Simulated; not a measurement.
The cell is Ba4Zr3S10 (I4/mmm) from a database of computed structures; cell and atoms were relaxed with r2SCAN. Space group I4/mmm (No. 139), tetragonal; conventional cell a = 5.021 Å, c = 35.761 Å, 26.51 Å³ an atom. Ba is surrounded by 12 S at 3.49–3.59 Å; Ba is surrounded by 9 S at 3.11–3.58 Å; Zr is surrounded by 6 S at 2.51–2.52 Å; Zr is surrounded by 6 S at 2.50–2.59 Å; S is surrounded by 2 Zr at 2.51 Å and 4 Ba at 3.32–3.59 Å; S is surrounded by 2 Zr at 2.51 Å and 4 Ba at 3.49 Å; S is surrounded by 1 Zr at 2.50 Å and 5 Ba at 3.11–3.58 Å; S is surrounded by 2 Zr at 2.52–2.59 Å and 4 Ba at 3.55 Å.

```
Ba Zr S
1.0
    -2.51040    2.51040   17.88051
     2.51040   -2.51040   17.88051
     2.51040    2.51040  -17.88051
Ba Zr S
4 3 10
Cartesian
  0.0000 0.0000 15.4608
  0.0000 0.0000 20.3002
  0.0000 0.0000 10.7299
  0.0000 0.0000 25.0311
  0.0000 0.0000 0.0000
  0.0000 0.0000 30.6501
  0.0000 0.0000 5.1110
  2.5104 0.0000 12.8973
  2.5104 0.0000 4.9832
  0.0000 2.5104 4.9832
  0.0000 2.5104 12.8973
  0.0000 2.5104 0.0000
  2.5104 0.0000 0.0000
  0.0000 0.0000 7.6154
  0.0000 0.0000 33.2419
  0.0000 0.0000 2.5191
  0.0000 0.0000 28.1456
```

The questions ask for values computed with an electronic-structure code on this geometry. The values are computed, non-magnetic, and not measurements.

(1) What gap does PBE give, and where are the band edges?

(2) What does PBE+SOC give for the gap (8×8×8 mesh)?

(3) Estimate the gap with r2SCAN on 8×8×8.

(4) What does HSE06 give for the gap (4×4×4 mesh)?

Results:

(1) PBE gives an indirect gap of 0.48 eV, from X to Γ; the least direct gap is 0.80 eV at Γ.

(2) PBE+SOC gives an indirect gap of 0.47 eV, from X to Γ; the least direct gap is 0.75 eV at Γ. The gap differs by -0.01 eV from PBE's.

(3) The r2SCAN gap is indirect, 0.77 eV (X to Γ), below the direct gap of 1.14 eV at Γ. The gap differs by +0.29 eV from PBE's.

(4) With HSE06 the valence top lies at X and the conduction bottom at Γ, 1.21 eV higher; the smallest vertical gap, at Γ, is 1.59 eV. The gap differs by +0.73 eV from PBE's.

Only the levels marked +SOC include spin-orbit coupling.

Cost: 6 timed runs behind this (inputs of 17 atoms) took 33 s to 8.7 min of wall time each (median 56 s), on one NVIDIA H100 GPU, with 2 threads of AMD EPYC 7R13 (Zen 3). Of these: PBE band structure, 33 s; r2SCAN single point, 38 s; r2SCAN relaxation, 41 s; PBE relaxation, 75 s; HSE06 single point, 8.7 min. This isn't a like-for-like benchmark. The hosts were shared, and the program was a development build.
